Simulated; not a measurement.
## Stress against strain in Li

```yaml
crystal:
  lattice:
    - [-1.75000, 1.75000, 1.75000]
    - [1.75000, -1.75000, 1.75000]
    - [1.75000, 1.75000, -1.75000]
  atoms:
    - { symbol: Li, position: [0.00000, 0.00000, 0.00000] }
```

Structure: COD 9011628, as refined from experiment and not relaxed.

Computed with an electronic-structure code, DFT, PBE, all-electron LAPW, scalar-relativistic.

Numerical set-up: a Γ-centred 15×15×15 k mesh, Fermi–Dirac smearing of 0.08 eV, basis error target 0.25 meV/atom, no spin polarisation.

The strain is applied along the Cartesian axes of the cell as listed (γ is the engineering shear, twice εxy = εyz = εzx). Fractional coordinates are held (clamped ions).

σ is the change of stress from the unstrained cell, whose pressure is -0.70 GPa (positive in compression); in σ tension is positive, so slopes are stress–strain coefficients at that pressure. In a metal the k mesh adds noise.

Only quantities that a quadratic follows smoothly over the whole series are listed; rougher ones are left out.

```tsv
γ	σxy (GPa)
-0.0300	-0.36
-0.0100	-0.11
0.0000	0.00
0.0100	0.09
0.0200	0.18
0.0300	0.25
```

Task: Fit the series and read off the stiffness at zero strain.

Result: Least-squares fits y = p0 + p1 x + p2 x² to the rows give σxy (GPa): p1 = 10.2, p2 = -58. So C44 (clamped ions) = 10 GPa.

Task: One run, at γ = -0.0200, is withheld. Predict its row.

Result: The fits give -0.23; the run gave -0.23.

Time and hardware: 7 timed runs behind this took 2.3 to 6.9 s of wall time each (median 4.9 s), on one thread of Intel Xeon Platinum 8488C (Sapphire Rapids). Launch command: `dft run input.yaml --threads 1 --pin off --max-ram 3072MiB --backend cpu --events-out ev --progress --plain --runs-dir out`. The hosts were shared with other jobs. The program was a development build.
